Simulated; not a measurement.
**EuO under changes of volume**

One of the cells (17.013 Å³/atom); the others are scaled copies at fixed shape and fractional positions:

```
Eu O
1.0
     0.00000    2.57195    2.57195
     2.57195    0.00000    2.57195
     2.57195    2.57195    0.00000
Eu O
1 1
Direct
  0.00000 0.00000 0.00000
  0.50000 0.50000 0.50000
```

```yaml
Program: an electronic-structure code
Functional: PBE
Potentials_or_basis: built-in PAW
Cutoff: "420 eV (not typed: the program's choice for these potentials)"
k_mesh: 9 × 9 × 9
Occupations: fermi-dirac, width 0.05 eV
Spin: collinear spin, ferromagnetic start
Starting_moments: "[7.0, 0.0] μB"
```

| volume (Å³/atom) | energy over the lowest point (meV/atom) | pressure (GPa) | moment (μB per cell) |
| --- | --- | --- | --- |
| 15.992 | ? | ? | ? |
| 16.333 | 0.00 | -0.7 | 6.96 |
| 16.673 | 3.30 | -2.5 | 6.97 |
| 17.013 | 10.27 | -4.1 | 6.98 |
| 17.354 | 20.65 | -5.6 | 6.98 |
| 17.694 | 33.99 | -6.9 | 6.99 |
| 18.034 | 49.89 | -8.0 | 6.99 |

Task: What does the run at 15.992 Å³/atom give?

Result: Energy over the lowest point 0.81 meV/atom; pressure 1.4 GPa; moment 6.95 μB per cell.

Worked out: A Birch-Murnaghan fit of order 3 (a polynomial in V^(-2/3)) to the other rows has its minimum at 16.23 Å³/atom, just outside them, with B0 = V·E''(V) = 98 GPa and B' = 4.6. It gives 0.96 meV/atom at 15.992 Å³/atom, against the run's 0.81, and -dE/dV = 1.5 GPa, against 1.4. A straight line through the other rows of the moment, of slope 0.0176 μB per Å³/atom, extrapolates to 6.96 μB, against the run's 6.95.

Energies are extrapolated to zero smearing.

Caveats: a cell with one magnetic atom can't hold antiferromagnetic order, which such compounds often take; without U or exact exchange the f levels are misplaced, which can close gaps and shift moments and volumes.

Cost: 7 timed runs behind this (PBE single point; inputs of 2 atoms) took 3.4 to 4.9 s of wall time each (median 3.8 s), on one thread of Intel Xeon at 2.3 GHz. Launch command: `dft run input.yaml --threads 1 --pin off --max-ram 3584MiB --backend cpu --events-out ev --progress --plain --runs-dir out`. The hosts were shared, so the times are rough. The program was a development build.
